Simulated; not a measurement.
Crystal: NbRh.

```
Rh Nb
1.0
     4.51000    0.00000    0.00000
     0.00000    2.81300    0.00000
     0.00000    0.00000    4.80800
Rh Nb
2 2
Direct
  0.75000 0.50000 0.32800
  0.25000 0.50000 0.67200
  0.75000 0.00000 0.81800
  0.25000 0.00000 0.18200
```

Base run:

```yaml
Program: an electronic-structure code
Functional: r2SCAN
Potentials_or_basis: built-in PAW
Cutoff: 500 eV
Density_cutoff: 2000 eV
k_mesh: 5 × 7 × 5
Occupations: fermi-dirac, width 0.05 eV
Spin: no spin polarisation
Hubbard_terms: Nb d U = 4 eV, Rh d U = 4 eV
```

Its results: band gap on the k mesh none (metal or under the smearing width); pressure 10.9 GPa; largest force 0.969 eV/Å.

Question: The run is repeated on the same cell with these changes: hubbard terms from Nb d U = 4 eV, Rh d U = 4 eV to Nb d U = 8 eV, Rh d U = 8 eV. What comes out?

Answer: Band gap on the k mesh none (metal or under the smearing width); pressure 33.7 GPa; largest force 0.856 eV/Å.

Caveats: U without spin polarisation on a metal has little footing; the PAW data sets come from PBE, with cores solved anew for the run's functional, which leaves a small shift of forces and pressure; the U is typed as a test and isn't derived for this compound; the pressure on the cell as given is tens of GPa (some runs).

Not every run made on this cell is shown here.

Cost: of two timed runs behind this (r2SCAN+U single point; inputs of 4 atoms), the shorter took 11 s of wall time and the longer 13 s, on 2 threads of Arm Neoverse V2. Launch command: `dft run input.yaml --threads 2 --pin off --max-ram 5632MiB --backend cpu --events-out ev --progress --plain --runs-dir out`. The hosts were shared, and the program was a development build.
